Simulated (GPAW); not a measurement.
# TiAl (P-6m2) in GPAW: a series of runs, part 2 of 2

GPAW 26.7.0.

## Step 4: Relaxation of cell and atoms, PBEsol, target pressure 20 GPa, at which the enthalpy is minimised

Contents of run.py:

```python
from ase import Atoms
from ase.filters import FrechetCellFilter
from ase.io import write
from ase.optimize import BFGS
from ase.units import GPa
from gpaw import GPAW, PW, setup_paths

setup_paths.insert(0, '.')

atoms = Atoms(['Ti', 'Al'],
              cell=[[2.8672622327, 0.0, 0.0],
                    [-1.4336311163, 2.4831219328, 0.0],
                    [0.0, 0.0, 4.678083]],
              scaled_positions=[[0.0, 0.0, 0.0],
                                [0.3333333333, 0.6666666667, 0.5]],
              pbc=True)

calc = GPAW(mode=PW(600),
            xc='PBEsol',
            kpts={'size': (9, 9, 5), 'gamma': True},
            occupations={'name': 'fermi-dirac', 'width': 0.05},
            nbands=17,
            convergence={'density': 1e-05, 'forces': 0.0001},
            maxiter=150,
            txt='gpaw.txt')
atoms.calc = calc
opt = BFGS(FrechetCellFilter(atoms, scalar_pressure=20 * GPa), trajectory='relax.traj', logfile='-')
done = opt.run(fmax=0.02, steps=60)
calc.write('gs.gpw')
write('result.traj', atoms)
print('Converged:', done)
print('Cell:', atoms.cell.cellpar().round(4))
print('Volume:', round(atoms.get_volume(), 4))
print(atoms.get_scaled_positions().round(5))
```

Potentials or basis: PAW data sets generated in the run's folder for this functional, pw.

Run with:

```
$ gpaw-setup -f PBEsol Al Ti
$ OMP_NUM_THREADS=1 python run.py
```

gpaw.txt:

```text
__  _  _
 | _ |_)|_||  |
 |__||  | ||/\| - 26.7.0

Input parameters:
  mode=PW(ecut=600.0),
  convergence={'density': 1e-05, 'forces': 0.0001},
  kpts=MonkhorstPack(size=(9, 9, 5), gamma=True),
  maxiter=150,
  nbands=17,
  occupations=Occupations(name='fermi-dirac', width=0.05),
  xc=XC(name='PBEsol')

Diagonalizing LCAO Hamiltonian
Converting LCAO to pw mode

        Al

       Ti

Atoms  # Å, Bohr magnetons
|   | symbol |         x |        y |        z |    initial magnetic moments |
|---|--------|-----------|----------|----------|-----------------------------|
| 0 |     Ti |  0.000000 | 0.000000 | 0.000000 | ( 0.0000,  0.0000,  0.0000) |
| 1 |     Al | -0.000000 | 1.655415 | 2.339041 | ( 0.0000,  0.0000,  0.0000) |

Unit cell  # Å
| periodic |         x |        y |        z |  lengths |     angles |
|----------|-----------|----------|----------|----------|------------|
|      yes |  2.867262 | 0.000000 | 0.000000 | 2.867262 |  90.000000 |
|      yes | -1.433631 | 2.483122 | 0.000000 | 2.867262 |  90.000000 |
|      yes |  0.000000 | 0.000000 | 4.678083 | 4.678083 | 120.000000 |

Number of symmetries: 12
Symmetry operations  # r_c * U_cc + t_c -> r_c
|    | kind |            matrix            |
|----|------|------------------------------|
|  0 |  σ   |  1, 1, 0,  0,-1, 0,  0, 0, 1 |
|  1 |  C2  |  1, 1, 0,  0,-1, 0,  0, 0,-1 |
|  2 |  E   |  1, 0, 0,  0, 1, 0,  0, 0, 1 |
|  3 |  σ   |  1, 0, 0,  0, 1, 0,  0, 0,-1 |
|  4 |  C3  |  0, 1, 0, -1,-1, 0,  0, 0, 1 |
|  5 |  S3  |  0, 1, 0, -1,-1, 0,  0, 0,-1 |
|  6 |  σ   |  0,-1, 0, -1, 0, 0,  0, 0, 1 |
|  7 |  C2  |  0,-1, 0, -1, 0, 0,  0, 0,-1 |
|  8 |  σ   | -1, 0, 0,  1, 1, 0,  0, 0, 1 |
[... 191 lines left out ...]
No gap
No difference between direct/indirect transitions

Stress tensor  # eV/Ang^3
|         x |         y |        z |
|-----------|-----------|----------|
|  0.017554 | -0.000000 | 0.000000 |
| -0.000000 |  0.017554 | 0.000000 |
|  0.000000 |  0.000000 | 0.021938 |

Forces  # eV/Ang
|       x |        y |       z |
|---------|----------|---------|
| 0.00000 | -0.00000 | 0.00000 |  # Ti   0
| 0.00000 | -0.00000 | 0.00000 |  # Al   1

Interpolating wave functions to new cell

        Al

       Ti

Atoms  # Å, Bohr magnetons
[... 249 lines left out ...]
|      yes |  0.000000 | -0.000000 | 4.409001 | 4.409001 | 120.000000 |

Number of symmetries: 12
Symmetry operations  # r_c * U_cc + t_c -> r_c
|    | kind |            matrix            |
|----|------|------------------------------|
|  0 |  σ   |  1, 1, 0,  0,-1, 0,  0, 0, 1 |
|  1 |  C2  |  1, 1, 0,  0,-1, 0,  0, 0,-1 |
|  2 |  E   |  1, 0, 0,  0, 1, 0,  0, 0, 1 |
|  3 |  σ   |  1, 0, 0,  0, 1, 0,  0, 0,-1 |
|  4 |  C3  |  0, 1, 0, -1,-1, 0,  0, 0, 1 |
|  5 |  S3  |  0, 1, 0, -1,-1, 0,  0, 0,-1 |
|  6 |  σ   |  0,-1, 0, -1, 0, 0,  0, 0, 1 |
|  7 |  C2  |  0,-1, 0, -1, 0, 0,  0, 0,-1 |
|  8 |  σ   | -1, 0, 0,  1, 1, 0,  0, 0, 1 |
[... 194 lines left out ...]
Stress tensor  # eV/Ang^3
|         x |         y |         z |
|-----------|-----------|-----------|
| -0.131889 |  0.000000 |  0.000000 |
|  0.000000 | -0.131889 |  0.000000 |
|  0.000000 |  0.000000 | -0.160237 |

Forces  # eV/Ang
|        x |       y |       z |
|----------|---------|---------|
|  0.00000 | 0.00000 | 0.00000 |  # Ti   0
| -0.00000 | 0.00000 | 0.00000 |  # Al   1

Interpolating wave functions to new cell

        Al
[... 222 lines left out ...]
Stress tensor  # eV/Ang^3
|         x |         y |         z |
|-----------|-----------|-----------|
| -0.116492 |  0.000000 |  0.000000 |
|  0.000000 | -0.116492 |  0.000000 |
|  0.000000 |  0.000000 | -0.138114 |

Forces  # eV/Ang
|       x |       y |       z |
|---------|---------|---------|
| 0.00000 | 0.00000 | 0.00000 |  # Ti   0
| 0.00000 | 0.00000 | 0.00000 |  # Al   1

Interpolating wave functions to new cell

        Al
[... 221 lines left out ...]
Stress tensor  # eV/Ang^3
|         x |         y |         z |
|-----------|-----------|-----------|
| -0.116974 |  0.000000 |  0.000000 |
|  0.000000 | -0.116974 |  0.000000 |
|  0.000000 |  0.000000 | -0.134824 |

Forces  # eV/Ang
|       x |       y |       z |
|---------|---------|---------|
| 0.00000 | 0.00000 | 0.00000 |  # Ti   0
| 0.00000 | 0.00000 | 0.00000 |  # Al   1

Interpolating wave functions to new cell

        Al

       Ti

Atoms  # Å, Bohr magnetons
|   | symbol |         x |        y |        z |    initial magnetic moments |
|---|--------|-----------|----------|----------|-----------------------------|
| 0 |     Ti |  0.000000 | 0.000000 | 0.000000 | ( 0.0000,  0.0000,  0.0000) |
| 1 |     Al | -0.000000 | 1.556225 | 2.240840 | ( 0.0000,  0.0000,  0.0000) |

Unit cell  # Å
| periodic |         x |         y |         z |  lengths |     angles |
|----------|-----------|-----------|-----------|----------|------------|
|      yes |  2.695461 | -0.000000 | -0.000000 | 2.695461 |  90.000000 |
|      yes | -1.347730 |  2.334337 |  0.000000 | 2.695461 |  90.000000 |
|      yes |  0.000000 | -0.000000 |  4.481679 | 4.481679 | 120.000000 |
[... 207 lines left out ...]
Stress tensor  # eV/Ang^3
|         x |         y |         z |
|-----------|-----------|-----------|
| -0.125101 |  0.000000 |  0.000000 |
|  0.000000 | -0.125101 |  0.000000 |
|  0.000000 |  0.000000 | -0.122859 |

Forces  # eV/Ang
|       x |        y |       z |
|---------|----------|---------|
| 0.00000 |  0.00000 | 0.00000 |  # Ti   0
| 0.00000 | -0.00000 | 0.00000 |  # Al   1

Interpolating wave functions to new cell

        Al
[... 220 lines left out ...]
Stress tensor  # eV/Ang^3
|         x |         y |         z |
|-----------|-----------|-----------|
| -0.124681 |  0.000000 |  0.000000 |
|  0.000000 | -0.124681 |  0.000000 |
|  0.000000 |  0.000000 | -0.124810 |

Forces  # eV/Ang
|        x |        y |       z |
|----------|----------|---------|
| -0.00000 |  0.00000 | 0.00000 |  # Ti   0
|  0.00000 | -0.00000 | 0.00000 |  # Al   1

# Writing to gs.gpw (mode='')
```

stdout:

```text
Step          Energy          fmax
BFGS:    0       -7.606955        2.444187
BFGS:    1       -7.812951        1.724641
BFGS:    2       -7.996814        0.492964
BFGS:    3       -8.002549        0.187679
BFGS:    4       -8.003520        0.141250
BFGS:    5       -8.005397        0.027798
BFGS:    6       -8.005396        0.002100
Converged: True
Cell: [  2.6965   2.6965   4.4772  90.      90.     120.    ]
Volume: 28.1932
[[0.      0.      0.     ]
 [0.33333 0.66667 0.5    ]]
```

What came out:

```yaml
Free_energy: -11.5248 eV
Relaxed_volume: 14.10 Å³/atom
Relaxed_cell: a = 2.697 Å, b = 2.697 Å, c = 4.477 Å, α = 90.00°, β = 90.00°, γ = 120.00°
Space_group_after_relaxing_to_0.05_Å: P-6m2 (No. 187)
Energy_change_on_relaxing_the_enthalpy_is_what_falls: +117.4 meV/atom
Ionic_steps: 7
Pressure_after_relaxing: 20.0 GPa
Band_gap_on_the_k_mesh: none (metal or under the smearing width)
```

The path:
```csv
step,energy change (eV),largest force (eV/Å),pressure (GPa),volume (Å³)
1,0.0000,0.0000,-3.05,33.31
2,0.0010,0.0000,2.70,31.64
3,0.2878,0.0000,22.64,27.85
4,0.2307,0.0000,19.82,28.26
5,0.2281,0.0000,19.69,28.27
6,0.2339,0.0000,19.92,28.20
7,0.2347,0.0000,19.98,28.19
```

Final structure:
```yaml
crystal:
  lattice:
    - [2.69653, 0.00000, 0.00000]
    - [-1.34826, 2.33526, 0.00000]
    - [0.00000, 0.00000, 4.47718]
  atoms:
    - { symbol: Ti, position: [0.00000, 0.00000, 0.00000] }
    - { symbol: Al, position: [0.33333, 0.66667, 0.50000] }
```

Caveat: the real-space grid changes only in steps as the cell moves; the volume moved by over 15 % at a fixed basis, so the end points are rough.

## Step 5: Relaxation of cell and atoms, PBEsol, target pressure 30 GPa, at which the enthalpy is minimised

run.py: that of step 4 with these lines changed.

```diff
@@ -26,3 +26,3 @@
 atoms.calc = calc
-opt = BFGS(FrechetCellFilter(atoms, scalar_pressure=20 * GPa), trajectory='relax.traj', logfile='-')
+opt = BFGS(FrechetCellFilter(atoms, scalar_pressure=30 * GPa), trajectory='relax.traj', logfile='-')
 done = opt.run(fmax=0.02, steps=60)
```

Run with:

```
$ gpaw-setup -f PBEsol Al Ti
$ OMP_NUM_THREADS=1 python run.py
```

Results (log left out):

```
Free energy                                            : -11.3051 eV
Relaxed volume                                         : 13.40 Å³/atom
Relaxed cell                                           : a = 2.647 Å, b = 2.647 Å, c = 4.417 Å, α = 90.00°, β = 90.00°, γ = 120.00°
Space group after relaxing (to 0.05 Å)                 : P-6m2 (No. 187)
Energy change on relaxing (the enthalpy is what falls) : +226.9 meV/atom
Ionic steps                                            : 6
Pressure after relaxing                                : 30.0 GPa
Band gap on the k mesh                                 : none (metal or under the smearing width)
```

Stress tensor (GPa, compression positive):
```
30.15  0.00  0.00
 0.00 30.15  0.00
 0.00  0.00 29.80
```

Step by step:
| step | energy change (eV) | largest force (eV/Å) | pressure (GPa) | volume (Å³) |
| --- | --- | --- | --- | --- |
| 1 | 0.0000 | 0.0000 | -3.05 | 33.31 |
| 2 | 0.0206 | 0.0000 | 5.56 | 30.94 |
| 3 | 0.5624 | 0.0000 | 34.58 | 26.32 |
| 4 | 0.4431 | 0.0000 | 29.67 | 26.89 |
| 5 | 0.4421 | 0.0000 | 29.63 | 26.89 |
| 6 | 0.4538 | 0.0000 | 30.03 | 26.81 |

Final structure:
```
CELL_PARAMETERS angstrom
2.64724 0.00000 0.00000
-1.32362 2.29258 0.00000
0.00000 0.00000 4.41728
ATOMIC_POSITIONS crystal
Ti 0.00000 0.00000 0.00000
Al 0.33333 0.66667 0.50000
```

Levels at points of the mesh, in eV from the Fermi level:
| k point | band 5 | band 6 | band 7 | band 8 | band 9 | band 10 |
| --- | --- | --- | --- | --- | --- | --- |
| (0.00, 0.00, 0.00) | -10.14 | -2.66 | -2.16 | 1.50 | 1.50 | 3.58 |

Caveat: the real-space grid changes only in steps as the cell moves; the volume moved by over 15 % at a fixed basis, so the end points are rough.

## Step 6: Summary

| cell | target pressure | gap on the mesh (eV) | pressure (GPa) |
| --- | --- | --- | --- |
| relaxed to 5 GPa | 5 GPa | none | 4.9 |
| relaxed to 10 GPa | 10 GPa | none | 9.9 |
| relaxed to 20 GPa | 20 GPa | none | 20.0 |
| relaxed to 30 GPa | 30 GPa | none | 30.0 |

Alike in all rows: task relaxation of cell and atoms; level PBEsol; potentials or basis PAW data sets generated in the run's folder for this functional, pw; no spin polarisation; k mesh 9 × 9 × 5; cutoff (eV) 600; smearing fermi-dirac 0.05 eV.

Caveats: the real-space grid changes only in steps as the cell moves; the volume moved by over 15 % at a fixed basis, so the end points are rough (some runs).

Absolute energies hang on the potentials; compare differences alone.
